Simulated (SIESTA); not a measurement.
Wanted: the native input for a SIESTA 5.4.2 run.

* Task: band structure
* Functional: PBE
* Potentials or basis: SG15 1.2 (PBE files) or PseudoDojo by element
* Basis: DZP (energy shift 0.003 Ry; two zetas on semicore shells)
* Grid cutoff: 500 Ry
* Energy shift: 0.003 Ry
* k mesh: 3 × 7 × 6
* Occupations: fermi-dirac, width 0.05 eV
* Spin: no spin polarisation

The system is SnS.

```
Sn S
1.0
    11.20000    0.00000    0.00000
     0.00000    3.98700    0.00000
     0.00000    0.00000    4.33400
Sn S
4 4
Direct
  0.88060 0.75000 0.88020
  0.61940 0.25000 0.38020
  0.38060 0.75000 0.61980
  0.11940 0.25000 0.11980
  0.14920 0.75000 0.52070
  0.35080 0.25000 0.02070
  0.64920 0.75000 0.97930
  0.85080 0.25000 0.47930
```

One way to write it, as run:

SnS.fdf

```
SystemName                      SnS
SystemLabel                     SnS
NumberOfSpecies                 2
NumberOfAtoms                   8
%block ChemicalSpeciesLabel
  1  50 Sn
  2  16 S
%endblock ChemicalSpeciesLabel

LatticeConstant                 1.0 Ang
%block LatticeVectors
    11.2000000000     0.0000000000     0.0000000000
     0.0000000000     3.9870000000     0.0000000000
     0.0000000000     0.0000000000     4.3340000000
%endblock LatticeVectors
AtomicCoordinatesFormat         Fractional
%block AtomicCoordinatesAndAtomicSpecies
     0.8806000000     0.7500000000     0.8802000000  1  Sn
     0.6194000000     0.2500000000     0.3802000000  1  Sn
     0.3806000000     0.7500000000     0.6198000000  1  Sn
     0.1194000000     0.2500000000     0.1198000000  1  Sn
     0.1492000000     0.7500000000     0.5207000000  2  S
     0.3508000000     0.2500000000     0.0207000000  2  S
     0.6492000000     0.7500000000     0.9793000000  2  S
     0.8508000000     0.2500000000     0.4793000000  2  S
%endblock AtomicCoordinatesAndAtomicSpecies

%block kgrid.MonkhorstPack
    3   0   0  0.0
    0   7   0  0.0
    0   0   6  0.0
%endblock kgrid.MonkhorstPack
XC.Functional                   GGA
XC.Authors                      PBE
PAO.BasisSize                   DZP
PAO.EnergyShift                 0.003 Ry
Mesh.Cutoff                     500 Ry
OccupationFunction              FD
ElectronicTemperature           0.05 eV
MaxSCFIterations                120
SCF.MustConverge                false
SCF.Mixer.Method                Pulay
SCF.Mixer.Weight                0.25
SCF.Mixer.History               8
SCF.DM.Tolerance                5.0e-05
SCF.H.Tolerance                 1.0e-03 eV
WriteForces                     true
Charge.Mulliken                 end
BandLinesScale                  ReciprocalLatticeVectors
%block BandLines
    1    0.000000   0.000000   0.000000  \Gamma
    9    0.000000   0.500000   0.000000  X
    8    0.000000   0.500000   0.500000  S
    9    0.000000   0.000000   0.500000  Y
    8    0.000000   0.000000   0.000000  \Gamma
    3    0.500000   0.000000   0.000000  Z
    9    0.500000   0.500000   0.000000  U
    8    0.500000   0.500000   0.500000  R
    9    0.500000   0.000000   0.500000  T
    8    0.500000   0.000000   0.000000  Z
    1    0.000000   0.000000   0.500000  Y
    3    0.500000   0.000000   0.500000  T
    1    0.500000   0.500000   0.000000  U
    3    0.000000   0.500000   0.000000  X
    1    0.000000   0.500000   0.500000  S
    3    0.500000   0.500000   0.500000  R
%endblock BandLines
%block PAO.Basis
  Sn 4
  n=5 0 2
    6.368 0.000
  n=5 1 2
    8.229 0.000
  n=4 2 2
    3.897 0.000
  n=5 2 1
    8.229
%endblock PAO.Basis
```

Potentials or basis: SG15 1.2 (PBE files) or PseudoDojo by element, DZP (energy shift 0.003 Ry; two zetas on semicore shells).

Launch:

```bash
$ siesta SnS.fdf > SnS.out 2>&1
```

It gave:

```yaml
Pressure: 3.8 GPa
Largest_force: 0.406 eV/Å
Band_gap_on_the_k_mesh: 0.93 eV, indirect (least direct gap 0.99 eV)
Band_gap_along_the_path: 0.76 eV, indirect (least direct gap 0.94 eV)
```

Caveat: spin-orbit coupling is left out, which moves the levels of the heavy elements; the mesh misses the band edges, which the band path finds closer together; the basis of atomic orbitals isn't converged, which shifts pressures, moduli and gaps.

Run time: 110 s on 1 thread of Arm Neoverse V1, with other jobs on the host, peak memory 0.48 GiB.
